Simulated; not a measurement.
**Relativity along a family in space group Fm-3m**

All-electron LAPW with PBE. Each compound is solved scalar-relativistically and non-relativistic at one fixed cell (conventional cell and sites; prototypes and MP cells are computed structures that needn't be known phases). Gaps are the smallest over the k mesh and a high-symmetry path, and those under 0.4 eV may close elsewhere:

KH: a = 5.70 Å, b = 5.70 Å, c = 5.70 Å; K 4a (0.000 0.000 0.000), H 4b (0.500 0.000 0.000); 7×7×7 mesh, smearing 0.02 eV, COD 9008653, reported
RbH: a = 6.04 Å, b = 6.04 Å, c = 6.04 Å; Rb 4a (0.000 0.000 0.000), H 4b (0.500 0.000 0.000); 9×9×9 mesh, smearing 0.01 eV, COD 9008709, reported
CsH: a = 6.38 Å, b = 6.38 Å, c = 6.38 Å; Cs 4a (0.000 0.000 0.000), H 4b (0.500 0.000 0.000); 8×8×8 mesh, smearing 0.02 eV, COD 9008622, reported

```
compound  largest Z  P scalar (GPa)  P non-relativistic less P scalar (GPa)  gap scalar (eV)  gap non-relativistic (eV)
      KH         19             0.0                                       ?             3.43                       3.45
     RbH         37             0.1                                   +0.12             2.92                       2.96
     CsH         55             0.3                                   +0.13             2.33                       2.35
```

Question: Fill in "P non-relativistic less P scalar (GPa)" for the row "KH".

Answer: +0.04.

Cost: 6 timed runs behind this (inputs of 2 atoms) needed 2.3 to 8.3 s of wall time each (median 2.9 s), on one thread of various Arm Neoverse and Intel Xeon processors (where recorded). Some hosts were shared, and the program was a development build.
